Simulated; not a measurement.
# TiBrO: magnetic states, part 3 of 4

The task, for TiBrO: make a base run at the listed cell, then find which magnetic order is lowest.

DFT PBE+U, scalar-relativistic, plane waves, PAW. The steps go on from the part before.

**5. Start: ferromagnetic**

input.yaml reads:

```yaml
crystal:
  lattice:
    - [3.487, 0.0, 0.0]
    - [0.0, 3.787, 0.0]
    - [0.0, 0.0, 8.529]
  atoms:
    - { symbol: Ti, position: [0.0, 0.5, 0.1108], spin: 1.0 }
    - { symbol: Ti, position: [0.5, 0.0, 0.8892], spin: 1.0 }
    - { symbol: Br, position: [0.5, 0.5, 0.328] }
    - { symbol: Br, position: [0.0, 0.0, 0.672] }
    - { symbol: O, position: [0.5, 0.5, 0.945] }
    - { symbol: O, position: [0.0, 0.0, 0.055] }
basis:
  ecutwfc: 420
kpoints:
  mp_grid: { grid: [8, 8, 4] }
hamiltonian:
  xc: pbe
  hubbard: { sites: [{ species: Ti, l: d, u_eff: 4.0 }] }
scf:
  occupations: { method: gaussian, width: 0.02 }
output:
  forces: true
  stress: true
  eigenvalues: true
  populations: true
magnetization:
  spin_polarized: true
```

Command:

```sh
> dft run input.yaml --threads 1 --pin off --max-ram 2560MiB --backend cpu --events-out ev --progress --plain --runs-dir out
```

The log of the run:

```text
Warning: RAYON_NUM_THREADS=1 ignored (pool sized by the plan → 1); use --threads N
Ti: projections on atomic orbitals take those of the free atom [Ne] 3s2 3p6 3d2 4s2, of charge +0.00 (hamiltonian.pseudopotentials.projection_atoms); the dataset's partial waves leave at most 4.1e-7 of an orbital's norm unspanned inside its sphere
Br: projections on atomic orbitals take those of the free atom [Ar 3d10] 4s2 4p5, of charge +0.00 (hamiltonian.pseudopotentials.projection_atoms); the dataset's partial waves leave at most 2.8e-6 of an orbital's norm unspanned inside its sphere
O: projections on atomic orbitals take those of the free atom [He] 2s2 2p4, of charge +0.00 (hamiltonian.pseudopotentials.projection_atoms); the dataset's partial waves leave at most 1.9e-8 of an orbital's norm unspanned inside its sphere
Engine: dft, aarch64-unknown-linux-gnu
Pseudopotentials: kind: paw
Pseudopotential: Ti, paw, valence charge 12, recommended cutoff 420 eV (normal), Ti.paw
Pseudopotential: Br, paw, valence charge 7, recommended cutoff 420 eV (normal), Br.paw
Pseudopotential: O, paw, valence charge 6, recommended cutoff 420 eV (normal), O.paw
Functional definition: PBE
  parameter kappa = 0.804
  parameter beta = 0.06672455060314922
  exchange = pbe_x(kappa = kappa, mu = beta*pi^2/3)
  correlation = pbe_c(beta = beta)
Crystal: 6 atoms, lattice volume = 112.628 Å³
Basis set: ecut = 420 eV, 2215 PW (Γ), exchange–correlation on 48×54×120 points (8 copies of the dense FFT grid, shifted against one another)
Bands: 32, of which v1, the nominal top of the filled ones, is band 25 counted from 1 (24 counted from 0)
Symmetry: 8 space group operations
Space group: Pmmn (ITA 59), of the structure as read, at distance tolerance 4.8e-5 Å
Magnetic group: BNS 59.405 (UNI 503), of the structure as read, at distance tolerance 4.8e-5 Å
k-points: 75 of 256
Non-local potential: Ti, projectors of the file, l = 0: 3, l = 1: 2, l = 2: 3, l = 3: 1
Non-local potential: Br, projectors of the file, l = 0: 2, l = 1: 2, l = 2: 2
Non-local potential: O, projectors of the file, l = 0: 2, l = 1: 2, l = 2: 1
PAW form: soft (Blöchl's): semilocal exchange-correlation on the pseudo side does not see the compensation charge
PAW one-centre angular grid: Ti, 590 points (default); XC on 64 Gauss nodes
PAW one-centre angular grid: Br, 110 points (default); XC on 64 Gauss nodes
PAW one-centre angular grid: O, 110 points (default); XC on 64 Gauss nodes
Initial density: superposition of atomic densities (chi_scale 0.1, normalization cell, long waves kept (reshape's long-wave potential 0.10 eV rms))
Starting moments: Σ|m| = 2 μB on 2 of 6 sites
Initial wavefunctions: pseudopotential atomic-orbital guess
Functional: x = pbe(κ = 0.804, μ = 0.2195149727645171), c = pbe(β = 0.06672455060314922)
SCF iter   1: F=—  HF=-11701.218726 eV  |F-HF|=—  |Δ(HF+E_count)|=         —  Δρ=2.28e-2 (↑2.28e-2 ↓2.07e-2)  dr2=2.82e0  dr2_m=1.28e-1  M=2.000 μB ∫|m|=2.513 μB  β_m=1.00  ethr=3.10e-3  ⟨swp⟩=6.7  Hψ=21706  notcnv=0
preconditioner: auto → Kerker (q_TF=auto, 2.383 Å⁻¹)  [metal: Δε(μ)=0.003 eV  Ē_g=8.910 eV  σ=0.020 eV  W_gap=0.09  n_scr=26 (ndim 8)  ℏωp=20.4 eV  f_vac=0.030  D(μ)=6.68/eV (n_scr^D=56)]
spin=Collinear: Kerker preconditioning applied to the charge; magnetization (m = ρ↑ − ρ↓) channel mixes plain (no charge-response kernel on spin).
SCF iter   2: F=—  HF=-11701.642052 eV  |F-HF|=—  |Δ(HF+E_count)|=   4.23e-1  Δρ=2.37e-2 (↑2.37e-2 ↓1.33e-2)  dr2=1.83e0  dr2_m=7.31e-2  M=2.000 μB ∫|m|=2.613 μB  β_m=1.00  ethr=3.10e-3  ⟨swp⟩=2.0  Hψ=6740  notcnv=0  defer=292
SCF iter   3: F=—  HF=-11702.063959 eV  |F-HF|=—  |Δ(HF+E_count)|=   4.22e-1  Δρ=1.13e-2 (↑1.13e-2 ↓4.90e-3)  dr2=2.31e-1  dr2_m=2.72e-2  M=2.000 μB ∫|m|=2.459 μB  β_m=0.30  ethr=3.10e-3  ⟨swp⟩=3.2  Hψ=9493  notcnv=0  defer=288
SCF iter   4: F=—  HF=-11702.604247 eV  |F-HF|=—  |Δ(HF+E_count)|=   5.40e-1  Δρ=9.09e-3 (↑9.09e-3 ↓3.44e-3)  dr2=1.35e-1  dr2_m=2.26e-2  M=2.000 μB ∫|m|=2.415 μB  β_m=0.30  ethr=4.63e-4  ⟨swp⟩=2.1  Hψ=6838  notcnv=0  defer=367
SCF iter   5: F=—  HF=-11702.911542 eV  |F-HF|=—  |Δ(HF+E_count)|=   3.07e-1  Δρ=5.22e-3 (↑3.06e-3 ↓5.22e-3)  dr2=3.25e-2  dr2_m=1.27e-2  M=2.000 μB ∫|m|=2.372 μB  β_m=0.30  ethr=2.71e-4  ⟨swp⟩=2.7  Hψ=9463  notcnv=0  defer=368
SCF iter   6: F=—  HF=-11703.079903 eV  |F-HF|=—  |Δ(HF+E_count)|=   1.68e-1  Δρ=3.73e-3 (↑3.24e-3 ↓3.73e-3)  dr2=1.69e-2  dr2_m=8.97e-3  M=2.000 μB ∫|m|=2.319 μB  β_m=0.30  ethr=6.50e-5  ⟨swp⟩=2.9  Hψ=8245  notcnv=0  defer=367
SCF iter   7: F=—  HF=-11703.170393 eV  |F-HF|=—  |Δ(HF+E_count)|=   9.05e-2  Δρ=3.26e-3 (↑2.02e-3 ↓3.26e-3)  dr2=7.66e-3  dr2_m=5.71e-3  M=2.000 μB ∫|m|=2.288 μB  β_m=0.30  ethr=3.37e-5  ⟨swp⟩=2.3  Hψ=7454  notcnv=0  defer=365
SCF iter   8: F=—  HF=-11703.219011 eV  |F-HF|=—  |Δ(HF+E_count)|=   4.86e-2  Δρ=2.36e-3 (↑1.71e-3 ↓2.36e-3)  dr2=3.27e-3  dr2_m=3.99e-3  M=2.000 μB ∫|m|=2.261 μB  β_m=0.30  ethr=1.53e-5  ⟨swp⟩=2.3  Hψ=8107  notcnv=0  defer=367
Mixer restart at iter 8: flushing history
spin-set hold released at iteration 8 (site moments contracting): the magnetisation degrees of freedom join the quasi-Newton model from the next iteration; the mixer history was flushed
SCF iter   9: F=—  HF=-11703.243233 eV  |F-HF|=—  |Δ(HF+E_count)|=   2.42e-2  Δρ=1.76e-3 (↑1.58e-3 ↓1.76e-3)  dr2=1.82e-3  dr2_m=2.73e-3  M=2.000 μB ∫|m|=2.239 μB  β_m=0.65  ethr=6.55e-6  ⟨swp⟩=1.8  Hψ=5820  notcnv=0  defer=363
SCF iter  10: F=—  HF=-11703.271357 eV  |F-HF|=—  |Δ(HF+E_count)|=   2.81e-2  Δρ=8.38e-4 (↑3.73e-4 ↓8.38e-4)  dr2=7.69e-4  dr2_m=2.46e-4  M=2.000 μB ∫|m|=2.173 μB  β_m=0.67  ethr=3.64e-6  ⟨swp⟩=2.7  Hψ=9473  notcnv=0  defer=365
SCF iter  11: F=—  HF=-11703.271558 eV  |F-HF|=—  |Δ(HF+E_count)|=   2.00e-4  Δρ=4.35e-4 (↑4.35e-4 ↓2.03e-4)  dr2=3.12e-4  dr2_m=9.31e-5  M=2.000 μB ∫|m|=2.163 μB  β_m=0.83  ethr=1.54e-6  ⟨swp⟩=2.1  Hψ=8294  notcnv=0  defer=362
SCF iter  12: F=—  HF=-11703.271682 eV  |F-HF|=—  |Δ(HF+E_count)|=   1.24e-4  Δρ=1.35e-4 (↑1.35e-4 ↓1.27e-4)  dr2=1.04e-4  dr2_m=1.16e-5  M=2.000 μB ∫|m|=2.156 μB  β_m=0.92  ethr=6.23e-7  ⟨swp⟩=2.0  Hψ=6518  notcnv=0  defer=362
SCF iter  13: F=—  HF=-11703.271704 eV  |F-HF|=—  |Δ(HF+E_count)|=   2.15e-5  Δρ=4.48e-5 (↑4.48e-5 ↓3.65e-5)  dr2=3.81e-5  dr2_m=1.14e-7  M=2.000 μB ∫|m|=2.153 μB  β_m=0.91  ethr=2.09e-7  ⟨swp⟩=2.5  Hψ=8111  notcnv=0  defer=362
SCF iter  14: F=—  HF=-11703.271700 eV  |F-HF|=—  |Δ(HF+E_count)|=   3.16e-6  Δρ=2.35e-5 (↑1.48e-5 ↓2.35e-5)  dr2=6.94e-6  dr2_m=1.31e-7  M=2.000 μB ∫|m|=2.152 μB  β_m=0.95  ethr=7.63e-8  ⟨swp⟩=2.1  Hψ=6420  notcnv=0  defer=360
SCF iter  15: F=—  HF=-11703.271699 eV  |F-HF|=—  |Δ(HF+E_count)|=   1.08e-6  Δρ=8.11e-6 (↑8.11e-6 ↓4.27e-6)  dr2=5.01e-7  dr2_m=1.42e-8  M=2.000 μB ∫|m|=2.152 μB  β_m=0.98  ethr=1.39e-8  ⟨swp⟩=2.1  Hψ=6241  notcnv=0  defer=360
iter 16 met the thresholds in force, and the SCF goes on: an eigenvalue changes by 0.51 meV, over its tolerance of 0.50 meV (output.eigenvalues, Limitations)
SCF iter  16: F=-11703.271699 eV  HF=-11703.271699 eV  |F-HF|=3.97e-9  |Δ(HF+E_count)|=   3.98e-8  Δρ=3.67e-6 (↑3.67e-6 ↓1.38e-6)  dr2=2.70e-8  dr2_m=3.51e-9  M=2.000 μB ∫|m|=2.152 μB  β_m=0.99  ethr=2.00e-10  ⟨swp⟩=9.6  Hψ=23092  notcnv=0
iter 17 met the thresholds in force, and the SCF goes on: an eigenvalue changes by 0.15 meV, over its tolerance of 0.06 meV (output.eigenvalues, Limitations)
SCF iter  17: F=-11703.271699 eV  HF=-11703.271699 eV  |F-HF|=2.70e-9  |Δ(HF+E_count)|=   1.76e-8  Δρ=1.19e-6 (↑1.19e-6 ↓6.56e-7)  dr2=3.64e-9  dr2_m=2.22e-10  M=2.000 μB ∫|m|=2.152 μB  β_m=1.00  ethr=5.40e-11  ⟨swp⟩=2.0  Hψ=15374  notcnv=0
Mixer restart at iter 17: flushing history
SCF iter  18: F=-11703.271699 eV  HF=-11703.271699 eV  |F-HF|=2.57e-8  |Δ(HF+E_count)|=   5.76e-9  Δρ=2.11e-6 (↑2.11e-6 ↓1.89e-6)  dr2=2.75e-8  dr2_m=6.49e-11  M=2.000 μB ∫|m|=2.152 μB  ethr=7.28e-12  ⟨swp⟩=1.7  Hψ=14633  notcnv=0
SCF 1 converged in 18 iterations: F = -11703.271699 eV  dr2 = 2.75e-8
Symmetry: 4 space group operations
k-points: 75 of 256 (time reversal used)
Initial density: read from a saved state, or passed on in memory by an earlier SCF of this step, an earlier step, the calling program or the single point that the run made first
Starting moments: Σ|m| = 2 μB on 2 of 6 sites; this step starts from the density that it was given
Initial wavefunctions: those read from a saved state, or passed on in memory by an earlier step or the calling program
iter 1 solved again at ethr=5.50e-11 eV; its pass at ethr=2.00e-6 eV (dr2=2.75e-8 eV) is discarded
SCF iter   1: F=—  HF=-11703.271699 eV  |F-HF|=—  |Δ(HF+E_count)|=         —  Δρ=2.11e-6 (↑2.11e-6 ↓1.89e-6)  dr2=2.75e-8  dr2_m=6.47e-11  M=2.000 μB ∫|m|=2.152 μB  ethr=5.50e-11  ⟨swp⟩=1.0  Hψ=26600  notcnv=0
preconditioner: auto → Resta (q_TF=auto, 2.383 Å⁻¹)  ε∞=5.3  [insulator: Δε(μ)=2.363 eV  Ē_g=9.807 eV  σ=0.020 eV  W_gap=1.00  n_scr=26 (ndim 8)  ℏωp=20.4 eV  f_vac=0.067  D(μ)=0.00/eV (n_scr^D=0)  ε∞_Penn≈5.3]
spin=Collinear: Resta preconditioning applied to the charge; magnetization (m = ρ↑ − ρ↓) channel mixes plain (no charge-response kernel on spin).
SCF iter   2: F=—  HF=-11703.271701 eV  |F-HF|=—  |Δ(HF+E_count)|=   1.69e-6  Δρ=3.18e-5 (↑3.18e-5 ↓2.18e-5)  dr2=9.50e-6  dr2_m=6.05e-8  M=2.000 μB ∫|m|=2.152 μB  ethr=2.00e-6  ⟨swp⟩=1.0  Hψ=17263  notcnv=0
SCF iter   3: F=—  HF=-11703.271699 eV  |F-HF|=—  |Δ(HF+E_count)|=   1.75e-6  Δρ=3.67e-6 (↑3.06e-6 ↓3.67e-6)  dr2=8.47e-8  dr2_m=1.71e-9  M=2.000 μB ∫|m|=2.152 μB  ethr=2.00e-10  ⟨swp⟩=2.0  Hψ=12208  notcnv=0
SCF iter   4: F=-11703.271699 eV  HF=-11703.271699 eV  |F-HF|=1.42e-10  |Δ(HF+E_count)|=   5.47e-8  Δρ=1.58e-7 (↑1.58e-7 ↓1.38e-7)  dr2=1.65e-10  dr2_m=2.74e-12  M=2.000 μB ∫|m|=2.152 μB  ethr=1.90e-10  ⟨swp⟩=1.0  Hψ=10200  notcnv=0
an SCF along what the orbitals of the run's state read of its open shells (or to have them read: on a GPU, or by another smearing), with 4 of the crystal's symmetry operations given up, reached no lower state that the run goes on to. This is no proof of a minimum
k-points: 102 of 256
iter 1 solved again at ethr=5.50e-11 eV; its pass at ethr=2.00e-6 eV (dr2=2.75e-8 eV) is discarded
SCF iter   1: F=—  HF=-11703.271699 eV  |F-HF|=—  |Δ(HF+E_count)|=         —  Δρ=2.11e-6 (↑2.11e-6 ↓1.89e-6)  dr2=2.75e-8  dr2_m=6.47e-11  M=2.000 μB ∫|m|=2.152 μB  ethr=5.50e-11  ⟨swp⟩=1.0  Hψ=36379  notcnv=0
spin=Collinear: Resta preconditioning applied to the charge; magnetization (m = ρ↑ − ρ↓) channel mixes plain (no charge-response kernel on spin).
SCF iter   2: F=—  HF=-11703.271701 eV  |F-HF|=—  |Δ(HF+E_count)|=   1.97e-6  Δρ=3.18e-5 (↑3.18e-5 ↓2.22e-5)  dr2=1.07e-5  dr2_m=6.01e-8  M=2.000 μB ∫|m|=2.153 μB  ethr=2.00e-6  ⟨swp⟩=1.0  Hψ=23592  notcnv=0
SCF iter   3: F=—  HF=-11703.271699 eV  |F-HF|=—  |Δ(HF+E_count)|=   2.02e-6  Δρ=3.57e-6 (↑2.96e-6 ↓3.57e-6)  dr2=8.17e-8  dr2_m=1.63e-9  M=2.000 μB ∫|m|=2.152 μB  ethr=2.00e-10  ⟨swp⟩=2.0  Hψ=16116  notcnv=0
SCF iter   4: F=-11703.271699 eV  HF=-11703.271699 eV  |F-HF|=1.55e-10  |Δ(HF+E_count)|=   4.63e-8  Δρ=1.57e-7 (↑1.57e-7 ↓1.34e-7)  dr2=1.77e-10  dr2_m=2.90e-12  M=2.000 μB ∫|m|=2.152 μB  ethr=1.83e-10  ⟨swp⟩=1.0  Hψ=13872  notcnv=0
an SCF along what the orbitals of the run's state read of its open shells (or to have them read: on a GPU, or by another smearing), with 4 of the crystal's symmetry operations given up (102 k-points in place of 75), reached no lower state that the run goes on to. This is no proof of a minimum
SCF converged after 18 iterations
an eigenvalue changed by more than its tolerance at an iteration that met the thresholds in force, so the SCF went on 2 times, its first undamped step at iteration 17: the last check found none over its tolerance
Magnetization: 2.0000 μB (26.0000 up, 24.0000 down)
Absolute magnetization: 2.1347 μB (∫|ρ↑−ρ↓|, with the PAW one-centre terms)
Spin contamination: 0.0070 ħ² per cell (⟨S²⟩ above its minimum at these occupations)
Per-site moments (μB) at R_I (Å): [(0.6918940566342415, 0.8053623191988615), (0.6918940566342413, 0.8053623191988614), (-0.006440709544642664, 1.0493682232365733), (-0.006440709544642467, 1.0493682232365729), (-0.0170373768457212, 0.8053623191988614), (-0.01703737684572115, 0.8053623191988615)]
Free energy (F): -11703.271699 eV
Harris-Foulkes:  -11703.271699 eV  (|F-HF|=2.57e-8)
Internal energy: -11703.271699 eV  (E = F + TS)
E sigma→0 (E₀):  -11703.271699 eV
Fermi energy:    7.279972 eV
--- Per-component energies (eV) ---
  E_band       = -522.126703
  E_kinetic    = 1163.692438
  E_local      = -5779.733722  (includes V_loc(G=0)·N_el)
  E_nonlocal   = 252.050281
  E_hartree    = 2458.766536
  E_xc         = -873.323600
  E_vxc        = -641.541594  (∫ρ·V_xc dr)
  E_hubbard    = 4.440768  (on-site DFT+U / exact-exchange correction)
  E_vhub       = -0.439328  (the Hubbard potential's part of the band-sum identity)
  E_paw        = -6903.710605  (= ΣΔE_a)
  E_vpaw       = -433.684027  (= ΣTr[D̂ρ^β])
  E_aug_tail   = 0.005291  (compensation charges beyond the density's cutoff)
  E_ewald      = -2025.459087
  E_smearing   = -0.000000  (= −TS)
  E_closure    = -0.000000  (closes the sum)
  Σ components = -11703.271699   (vs F -11703.271699, Δ=0.00e0)
--- Forces (eV/Å), atoms counted from 1 ---
  atom   1  Ti     0.00000000     0.00000000    -0.02714256
  atom   2  Ti     0.00000000     0.00000000     0.02714256
  atom   3  Br     0.00000000     0.00000000     0.42661696
  atom   4  Br     0.00000000     0.00000000    -0.42661696
  atom   5  O      0.00000000     0.00000000     0.39663356
  atom   6  O      0.00000000     0.00000000    -0.39663356
  max |Σ_I F_I| component: 0.00e0 eV/Å
--- Stress (GPa, compression-positive) ---
        6.443947       0.000000       0.000000
        0.000000       6.371590       0.000000
        0.000000       0.000000       4.566336
  P = ⅓ Tr σ = 5.7940 GPa (57.940 kbar)
--- Band table (eV; the first three rows and the last of 150) ---
  k-point 0 ↑: bands = ["-51.3721", "-51.3427", "-27.8552", "-27.7615", "-27.5497", "-27.5288", "-27.4559", "-27.4326", "-12.3666", "-11.4774", "-8.1100", "-7.9379", "0.7585", "1.4017", "1.6667", "1.9955", "3.1008", "3.7002", "3.7444", "4.6791", "4.7755", "4.9229", "5.0909", "5.2094", "5.2339", "5.4341", "8.4615", "9.3707", "9.9421", "10.0331", "10.1197", "10.1229"]
  k-point 1 ↑: bands = ["-51.3721", "-51.3427", "-27.8552", "-27.7615", "-27.5496", "-27.5288", "-27.4559", "-27.4326", "-12.3665", "-11.4775", "-8.1319", "-7.9140", "0.6813", "1.4017", "1.7482", "1.9956", "3.2774", "3.6903", "3.7443", "4.3652", "4.8409", "4.9170", "5.1557", "5.1738", "5.2164", "5.4428", "8.4616", "9.3707", "9.9021", "10.0013", "10.0713", "10.4129"]
  k-point 2 ↑: bands = ["-51.3721", "-51.3426", "-27.8552", "-27.7615", "-27.5496", "-27.5288", "-27.4559", "-27.4326", "-12.3664", "-11.4775", "-8.1497", "-7.8941", "0.6159", "1.4016", "1.8138", "1.9958", "3.6785", "3.6809", "3.7443", "3.8694", "4.9115", "4.9522", "5.0675", "5.1847", "5.2232", "5.4514", "8.4616", "9.3706", "9.8752", "9.9827", "10.0965", "10.5322"]
  k-point 74 ↓: bands = ["-50.4805", "-50.4805", "-27.5945", "-27.5945", "-26.4507", "-26.4507", "-26.2721", "-26.2721", "-11.3122", "-11.3122", "-7.4553", "-7.4553", "0.5372", "0.5372", "2.4405", "2.4405", "2.7354", "2.7354", "2.7960", "2.7960", "3.9673", "3.9673", "4.3157", "4.3157", "9.6427", "9.6427", "10.2430", "10.2430", "10.9796", "10.9796", "11.3434", "11.3434"]
Occupation matrices written to <dir>
--- Löwdin populations: 6 sites ---
  site symbol       q [e]    m [muB]
     0     Ti     10.7970     1.0224
     1     Ti     10.7970     1.0224
     2     Br      7.2796    -0.0093
     3     Br      7.2796    -0.0093
     4      O      6.8168    -0.0217
     5      O      6.8168    -0.0217
  spilling = 0.004263 (of n_electrons = 50.000000)
```

It took 4.7 min on 1 thread of Arm Neoverse V2, shared host; peak memory 1.8 GiB.

This run gives -1950.5453 eV/atom at zero smearing, pressure 5.79 GPa, largest force 0.427 eV/Å and a gap of 2.36 eV on the mesh. Site moments in spheres: Ti +0.69 (×2) μB; cell moment 2.00 μB.

(Part 3 of 4 ends here.)
